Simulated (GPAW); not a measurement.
Write an ASE script for GPAW 26.7.0 that does the following.

```yaml
Task: equation of state
Functional: LDA
Potentials_or_basis: the program's PAW data sets (release 1.2.1) made for this functional
Cutoff: 600 eV
Basis: pw
k_mesh: 6 × 6 × 6
Occupations: fermi-dirac, width 0.05 eV
Spin: no spin polarisation
Maxiter: 150
Eos_scales: "[0.94, 0.96, 0.98, 1.0, 1.02, 1.04, 1.06]"
```

The system is K2S.

```
K S
1.0
     0.00000    3.70694    3.70694
     3.70694    0.00000    3.70694
     3.70694    3.70694    0.00000
K S
2 1
Direct
  0.25000 0.25000 0.25000
  0.75000 0.75000 0.75000
  0.00000 0.00000 0.00000
```

The cell is a database's computed one.

The input as run:

run.py

```python
from ase import Atoms
from ase.eos import EquationOfState
from ase.io import Trajectory
from ase.units import GPa
from gpaw import GPAW, PW

atoms = Atoms(['K', 'K', 'S'],
              cell=[[0.0, 3.7069394613, 3.7069394613],
                    [3.7069394613, 0.0, 3.7069394613],
                    [3.7069394613, 3.7069394613, 0.0]],
              scaled_positions=[[0.25, 0.25, 0.25],
                                [0.75, 0.75, 0.75],
                                [0.0, 0.0, 0.0]],
              pbc=True)

traj = Trajectory('eos.traj', 'w')
volumes, energies = [], []
for x in [0.94, 0.96, 0.98, 1.0, 1.02, 1.04, 1.06]:
    a = atoms.copy()
    a.set_cell(atoms.cell * x**(1 / 3), scale_atoms=True)
    calc = GPAW(mode=PW(600),
                xc='LDA',
                kpts={'size': (6, 6, 6), 'gamma': True},
                occupations={'name': 'fermi-dirac', 'width': 0.05},
                nbands=22,
                convergence={'density': 1e-05, 'energy': 1e-05},
                maxiter=150,
                txt=f'eos-{x:.2f}.txt')
    a.calc = calc
    energies.append(a.get_potential_energy(force_consistent=True))
    volumes.append(a.get_volume())
    p = -a.get_stress()[:3].mean() / GPa
    calc.write(f'eos-{x:.2f}.gpw')
    traj.write(a)
    print(f'{x:.2f} {volumes[-1]:10.4f} A^3 {energies[-1]:14.6f} eV {p:9.3f} GPa', flush=True)

v0, e0, B = EquationOfState(volumes, energies, eos='birchmurnaghan').fit()
print(f'V0 = {v0:.4f} A^3, E0 = {e0:.6f} eV, B0 = {B / GPa:.2f} GPa')
```

Potentials or basis: the program's PAW data sets (release 1.2.1) made for this functional, pw.

Command:

```sh
$ OMP_NUM_THREADS=1 python run.py
```

It gave:

```json
{
 "Equilibrium volume": "30.97 Å³/atom (rough: see the caveat)",
 "Bulk modulus": "23 GPa (rough)"
}
```

Caveat: the minimum lies near or beyond the end of the volumes run.

Wall time 75 s on 1 thread of Intel(R) Xeon(R) 6975P-C (Granite Rapids) (shared host), peak memory 0.27 GiB.
